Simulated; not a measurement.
Crystal: NaTiO2.

```
Ti Na O
1.0
     1.50659    0.86983    5.39905
    -1.50659    0.86983    5.39905
     0.00000   -1.73966    5.39905
Ti Na O
1 1 2
Direct
  0.50000 0.50000 0.50000
  0.00000 0.00000 0.00000
  0.23620 0.23620 0.23620
  0.76380 0.76380 0.76380
```

The cell comes from a database or a generator and needn't be the stable form of this composition.

```yaml
Program: an electronic-structure code
Task: single point
Functional: PBEsol
Potentials_or_basis: built-in PAW
Cutoff: "420 eV (not typed: the program's choice for these potentials)"
k_mesh: 10 × 10 × 10
Occupations: fermi-dirac, width 0.05 eV
Spin: no spin polarisation
```

On this cell: pressure -3.9 GPa; largest force 0.031 eV/Å; band gap on the k mesh none (metal or under the smearing width).

The same run follows on a disturbed copy (atoms moved at random, drawn with an rms of 0.05 Å):

```xyz
4
Lattice="1.5066 0.8698 5.3990 -1.5066 0.8698 5.3990 0.0000 -1.7397 5.3990" Properties=species:S:1:pos:R:3 pbc="T T T"
Ti    0.0417   -0.0360    8.1445
Na   -0.0458   -0.0025    0.0125
O     0.0079   -0.0397    3.8744
O     0.0471   -0.0014   12.3909
```

Task: What changes?

Result: The energy (extrapolated to zero smearing) moves by +5.9 meV/atom; pressure -4.6 GPa; largest force 0.467 eV/Å; band gap on the k mesh none (metal or under the smearing width).

Forces on the atoms (eV/Å):
```
Ti  -0.133  0.105 -0.412
Na   0.193 -0.068  0.191
O    0.100  0.103 -0.194
O   -0.161 -0.139  0.416
```

Stress tensor (GPa, compression positive):
```
-6.70  0.27  0.72
 0.27 -7.05  0.65
 0.72  0.65 -0.12
```

Caveats: an odd number of electrons without spin polarisation forces a metal; a magnetic or distorted state may lie lower; semilocal functionals often make such compounds metallic where correlation or magnetic order opens a gap, which also shifts bond lengths; the PAW data sets come from PBE, with cores solved anew for the run's functional, which leaves a small shift of forces and pressure.

Of two timed runs behind this (PBEsol single point; inputs of 4 atoms), the shorter needed 3.3 s of wall time and the longer 19 s, on one thread of Intel Xeon at 2.3 GHz. Launch command: `dft run input.yaml --threads 1 --pin off --max-ram 3584MiB --backend cpu --events-out ev --progress --plain --runs-dir out`. The hosts were shared, and the program was a development build.
